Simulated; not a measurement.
**TaAl3 under compression and expansion**

```yaml
crystal:
  lattice:
    - [-1.92060, 1.92060, 4.27010]
    - [1.92060, -1.92060, 4.27010]
    - [1.92060, 1.92060, -4.27010]
  atoms:
    - { symbol: Ta, position: [0.50000, 0.50000, 0.00000] }
    - { symbol: Al, position: [0.00000, 0.00000, 0.00000] }
    - { symbol: Al, position: [0.75000, 0.25000, 0.50000] }
    - { symbol: Al, position: [0.25000, 0.75000, 0.50000] }
```

The conventional cell has a = 3.841 Å, b = 3.841 Å, c = 8.540 Å, α = 90.00°, β = 90.00°, γ = 90.00°. Ta (atom 1) is surrounded by 12 Al at 2.72 to 2.87 Å. Around Al (atom 2) lie 4 Ta at 2.72 Å and 8 Al at 2.87 Å. Al (atom 3) has 8 Al at 2.72 to 2.87 Å and 4 Ta at 2.87 Å as nearest neighbours.

The geometry is COD entry 4312726, unchecked; take it as a test cell.

No spin–orbit coupling, which matters for the heavy atoms here.

Levels of theory: DFT, LDA, all-electron LAPW, scalar-relativistic; DFT, LDA, PAW with the program's default frozen-core files, scalar-relativistic.

For LAPW: a Γ-centred 15×15×15 k mesh, Fermi–Dirac smearing of 0.05 eV, basis error target 1 meV/atom, no spin polarisation. PAW takes a cutoff of 420 eV at this cell (files made with PBE, cores remade for this functional). The runs share mesh, smearing and spin set-up. Plane-wave (PAW) pressures include the program's estimate of the Pulay term.

The cell above is scaled evenly, with fractional coordinates and shape held.

(1) Estimate the equilibrium volume and bulk modulus that full-potential LAPW gives for this fixed shape.

Answers

(1) V0 = 15.19 Å³/atom, B0 = 144 GPa, B0′ = 4.1, from a third-order Birch–Murnaghan fit to these pressures:
| V/V(cell) | V (Å³/atom) | P, LAPW (GPa) | P, PAW (GPa) | free energy over the lowest listed, PAW (meV/atom) |
| --- | --- | --- | --- | --- |
| 0.9400 | 14.806 | 3.84 | 4.04 | 3.3 |
| 0.9800 | 15.436 | -2.27 | -2.13 | 0.0 |
| 1.0000 | 15.751 | -4.87 | -4.77 | 6.8 |
| 1.0100 | 15.909 | -6.08 | -5.98 | 12.1 |
| 1.0400 | 16.381 | -9.33 | -9.26 | 34.7 |

Time and hardware: 10 timed runs behind this (inputs of 4 atoms) needed 15 s to 3.1 min of wall time each (median 2 min), on one thread of Arm Neoverse V2. Launch command: `dft run input.yaml --threads 1 --pin off --max-ram 4096MiB --backend cpu --events-out ev --progress --plain --runs-dir out`. The hosts were shared, so the times are rough. The program was a development build.
